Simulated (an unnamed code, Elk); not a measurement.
# How settings move the results for Cs

```yaml
crystal:
  lattice:
    - [3.01901, -4.33813, 0.00000]
    - [3.01901, 4.33813, 0.00000]
    - [-2.57494, 0.00000, 4.41389]
  atoms:
    - { symbol: Cs, position: [0.00000, 0.00000, 0.50000] }
```

The cell is the one relaxed in the Materials Project (mp-1096915), not relaxed further here; entries there can be hypothetical.

Spin–orbit coupling is left out, though it moves levels of the heavy atoms by tenths of an eV or more.

Sphere radii of the base run: Cs 2.80 bohr.

All numbers below come from Elk 11.2.3 with local patches, DFT, PBE, all-electron APW+lo, Dirac cores, scalar-relativistic bands.

Sampling and basis: a Γ-centred 8×8×8 k mesh, Fermi–Dirac smearing of 0.0272 eV, R·Kmax = 8 on the mean sphere radius, lmax = 10, no spin polarisation; Elk's stock basis has no local orbital for empty d or f shells, so empty levels can lie too high; the unnamed code's LAPW agrees with Elk's plain run of this crystal in finding no gap (where the two part, Elk's levels and gaps are left out). One setting is then changed at a time.

```
    rgkmax  free energy less the base's (meV/atom)  Cs 1s below the Fermi level (eV)  charge in the sphere of Cs (e)  loops  basis size at Γ
8.0 (base)                                     0.0                          35769.60                          52.988     16              331
         4                                       ?                          35770.66                               ?     15               61
        10                                   -16.1                          35769.59                          52.990     16              625
```

Problem. Fill in "charge in the sphere of Cs (e)" for the row "4".

Solution. 52.679.

Problem. Give the missing entry: row "4", column "free energy less the base's (meV/atom)".

Solution. 6105.

Wall times: unnamed code, 11 s, on one thread (processor not recorded). Time covers all that its run computed. The unnamed code was a development build.
